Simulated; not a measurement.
# S vacancy in Zn2SeS

Method: DFT PBE, scalar-relativistic, plane waves, PAW. Settings: 420 eV cutoff, 3×3×3 k-mesh, Gaussian smearing of 0.01 eV, collinear spin in charge +1 alone.

Host crystal, relaxed:

```
Zn Se S
1.0
     3.95028    0.00000    0.00000
     0.00000    3.95028    0.00000
     0.00000    0.00000    5.58667
Zn Se S
2 1 1
Direct
  0.50000 0.00000 0.76307
  0.00000 0.50000 0.23693
  0.00000 0.00000 0.50000
  0.50000 0.50000 0.00000
```

Supercell of 32 atoms, rows in host cell vectors: 0 -2 1; -2 0 -1; 2 0 -1. Atoms relax at the host's cell, keeping the symmetry that the supercell leaves at the site. The cell is small, so energies carry finite-size errors of tenths of an eV. The host's Kohn–Sham gap is 1.48 eV.

Defect: S vacancy, charge 0.

Command:

```bash
dft run input.yaml --threads 4 --pin off --max-ram 8192MiB --backend cpu --events-out ev --progress --plain --runs-dir out
```

The input:

```yaml
crystal:
  lattice:
    - [0.0, -7.9005679319, 5.5866698068]
    - [-7.9005679319, 0.0, -5.5866698068]
    - [7.9005679319, 0.0, -5.5866698068]
  atoms:
    - { symbol: Zn, position: [0.5, 0.9934664236, 0.7434664236] }
    - { symbol: Zn, position: [0.0, 0.2434664236, 0.9934664236] }
    - { symbol: Zn, position: [0.5, 0.2434664236, 0.4934664236] }
    - { symbol: Zn, position: [0.5, 0.7434664236, 0.9934664236] }
    - { symbol: Zn, position: [0.0, 0.9934664236, 0.2434664236] }
    - { symbol: Zn, position: [0.0, 0.4934664236, 0.7434664236] }
    - { symbol: Zn, position: [0.5, 0.4934664236, 0.2434664236] }
    - { symbol: Zn, position: [0.0, 0.7434664236, 0.4934664236] }
    - { symbol: Zn, position: [0.25, 0.0065335764, 0.0065335764] }
    - { symbol: Zn, position: [0.75, 0.2565335764, 0.2565335764] }
    - { symbol: Zn, position: [0.25, 0.2565335764, 0.7565335764] }
    - { symbol: Zn, position: [0.25, 0.7565335764, 0.2565335764] }
    - { symbol: Zn, position: [0.75, 0.0065335764, 0.5065335764] }
    - { symbol: Zn, position: [0.75, 0.5065335764, 0.0065335764] }
    - { symbol: Zn, position: [0.25, 0.5065335764, 0.5065335764] }
    - { symbol: Zn, position: [0.75, 0.7565335764, 0.7565335764] }
    - { symbol: Se, position: [0.5, 0.25, 0.75] }
    - { symbol: Se, position: [0.0, 0.5, 0.0] }
    - { symbol: Se, position: [0.5, 0.5, 0.5] }
    - { symbol: Se, position: [0.5, 0.0, 0.0] }
    - { symbol: Se, position: [0.0, 0.25, 0.25] }
    - { symbol: Se, position: [0.0, 0.75, 0.75] }
    - { symbol: Se, position: [0.5, 0.75, 0.25] }
    - { symbol: Se, position: [0.0, 0.0, 0.5] }
    - { symbol: S, position: [0.75, 0.5, 0.25] }
    - { symbol: S, position: [0.25, 0.5, 0.75] }
    - { symbol: S, position: [0.25, 0.0, 0.25] }
    - { symbol: S, position: [0.75, 0.25, 0.5] }
    - { symbol: S, position: [0.75, 0.75, 1.0] }
    - { symbol: S, position: [0.25, 0.75, 0.5] }
    - { symbol: S, position: [0.75, 0.0, 0.75] }
  host:
    lattice:
      - [3.9502839659, 0.0, 0.0]
      - [0.0, 3.9502839659, 0.0]
      - [0.0, 0.0, 5.5866698068]
    atoms:
      - { symbol: Zn, position: [0.5, 0.0, 0.7630671528] }
      - { symbol: Zn, position: [0.0, 0.5, 0.2369328472] }
      - { symbol: Se, position: [0.0, 0.0, 0.5] }
      - { symbol: S, position: [0.5, 0.5, 0.0] }
basis:
  ecutwfc: 420
  xc_grid: 2
kpoints:
  mp_grid: { grid: [3, 3, 3], shift: [0.0, 0.0, 0.0] }
hamiltonian:
  xc: pbe
scf:
  occupations: { method: gaussian, width: 0.01 }
output:
  forces: true
  stress: false
  eigenvalues: true
  charged_corrections:
    defect_position: [0.25, 0.25, 1.0]
    epsilon: [[10.1236, 0.0, 0.0], [0.0, 10.1236, 0.0], [0.0, 0.0, 10.0898]]
relax:
  adjacent_minimum: "off"
  f_tol: 0.025
  max_steps: 45
```

From the output:

```
Warning: RAYON_NUM_THREADS=4 ignored (pool sized by the plan → 4); use --threads N
Crystal: 31 atoms, lattice volume = 697.428 Å³
Basis set: ecut = 420 eV, 13571 PW (Γ), exchange–correlation on 144×144×144 points (8 copies of the dense FFT grid, shifted against one another)
Bands: 218, of which v1, the nominal top of the filled ones, is band 181 counted from 1 (180 counted from 0)
Symmetry: 8 space group operations
Space group: I-42m (ITA 121), of the structure as read, at distance tolerance 8.9e-5 Å
k-points: 6 of 27 (time reversal used)
relax step   1: F+E_penalty+E_count = -103191.80545264 eV  Δ(F+E_penalty+E_count) = +0.000e0 eV  max|allowed force component| = 2.834e-1 eV/Å  Δτ_max = 0.0000 Å
relax step   2: F+E_penalty+E_count = -103191.97925084 eV  Δ(F+E_penalty+E_count) = -1.738e-1 eV  max|allowed force component| = 1.792e-1 eV/Å  Δτ_max = 0.1438 Å
relax step   3: F+E_penalty+E_count = -103192.03062428 eV  Δ(F+E_penalty+E_count) = -5.137e-2 eV  max|allowed force component| = 8.047e-2 eV/Å  Δτ_max = 0.1374 Å
relax step   4: F+E_penalty+E_count = -103192.03394012 eV  Δ(F+E_penalty+E_count) = -3.316e-3 eV  max|allowed force component| = 3.768e-2 eV/Å  Δτ_max = 0.0179 Å
relax step   5: F+E_penalty+E_count = -103192.03501839 eV  Δ(F+E_penalty+E_count) = -1.078e-3 eV  max|allowed force component| = 4.366e-3 eV/Å  Δτ_max = 0.0082 Å
SCF converged after 6 iterations
Free energy (F): -103192.035018 eV
E sigma→0 (E₀):  -103192.035018 eV
Fermi energy:    6.762072 eV
```

The relaxation gained 0.23 eV in 5 steps. The run took 3.8 min on 4 threads of Arm Neoverse V2, with other jobs on the host, peak memory 3.2 GiB.